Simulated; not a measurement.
**Li2ZrN2: an axial (c/a) deformation path**

The task here is to estimate one member of a computed series from the others.

Program: an electronic-structure code. Level of theory: DFT LDA, scalar-relativistic, plane waves, PAW. These are calculated values, not measurements.

## The system as given

Symmetry: P-3m1, No. 164, trigonal system. Conventional cell: a = 3.278 Å, b = 3.278 Å, c = 5.434 Å, α = 90.00°, β = 90.00°, γ = 120.00°. Li (site symmetry 3m) has 4 N at 2.08 to 2.14 Å and 3 Li at 2.28 Å as nearest neighbours. Around Zr (site symmetry -3m) lie 6 N at 2.25 Å. N (site symmetry 3m) has 4 Li at 2.08 to 2.14 Å and 3 Zr at 2.25 Å as nearest neighbours.

As a file:

```
CELL_PARAMETERS angstrom
3.27831 0.00000 0.00000
-1.63915 2.83910 0.00000
0.00000 0.00000 5.43381
ATOMIC_POSITIONS crystal
Li 0.66667 0.33333 0.38357
Li 0.33333 0.66667 0.61643
Zr 0.00000 0.00000 0.00000
N 0.66667 0.33333 0.77690
N 0.33333 0.66667 0.22310
```

It goes back to an entry of the Materials Project, which need not be the stable form.

No relaxation comes first: the listed cell is the starting point.

Set-up of the first run:

input.yaml

```yaml
crystal:
  lattice:
    - [3.2783064705, 0.0, 0.0]
    - [-1.6391532353, 2.8390966849, 0.0]
    - [0.0, 0.0, 5.43381109]
  atoms:
    - { symbol: Li, position: [0.6666666667, 0.3333333333, 0.38357328] }
    - { symbol: Li, position: [0.3333333333, 0.6666666667, 0.61642672] }
    - { symbol: Zr, position: [0.0, 0.0, 0.0] }
    - { symbol: "N", position: [0.6666666667, 0.3333333333, 0.77689523] }
    - { symbol: "N", position: [0.3333333333, 0.6666666667, 0.22310477] }
basis:
  ecutwfc: 420
kpoints:
  mp_grid: { grid: [12, 12, 6] }
hamiltonian:
  xc: lda
scf:
  occupations: { method: gaussian, width: 0.05 }
output:
  forces: true
  stress: true
  eigenvalues: true
```

Steps of the session up to this table: The reference: the undisturbed cell on the scan's mesh; At ρ = 0.850; ρ = 1.200; At ρ = 0.920; Point ρ = 1.100; Point ρ = 0.960; At ρ = 1.050; Point ρ = 0.800; Point ρ = 1.300.

One table of the session follows, with a row left open; its other results are not shown here.

Collected from the runs (energy zero: the undisturbed cell):

```
    ρ  ΔE (meV/atom)  pressure (GPa)  gap on the mesh (eV)
0.800          214.2           -10.5                  1.64
0.850          119.0           -10.1                  2.06
0.920           34.3            -8.9                  2.00
0.960              ?               ?                     ?
1.000            0.0            -7.3                  1.66
1.050            9.4            -6.1                  1.42
1.100           40.7            -5.0                  1.15
1.200          162.6            -2.8                  0.54
1.300          352.6            -0.8                  0.00
```

Estimate the missing values for ρ = 0.960.

Worked estimate for «ΔE (meV/atom)». A straight line through the neighbours (0.920, 34.3) and (1.000, 0.0) gives 34.3 + (0.0 − 34.3) × (0.960 − 0.920) / (1.000 − 0.920) = 17.2; a parabola fitted to 4 rows on both sides gives 9.0.

As computed: ΔE (meV/atom): 9.2; pressure (GPa): -8.1; gap on the mesh (eV): 1.84. In «ΔE (meV/atom)» the line misses by +8.0 and the parabola by -0.2.

Where the gap reads zero, the mesh chosen for the insulator is on the coarse side.

Timing: 9 of the runs behind this (LDA single point; inputs of 5 atoms) took 2.9 to 4.3 s of wall time each (median 3 s), on one thread (processor not recorded). The program was a development build.
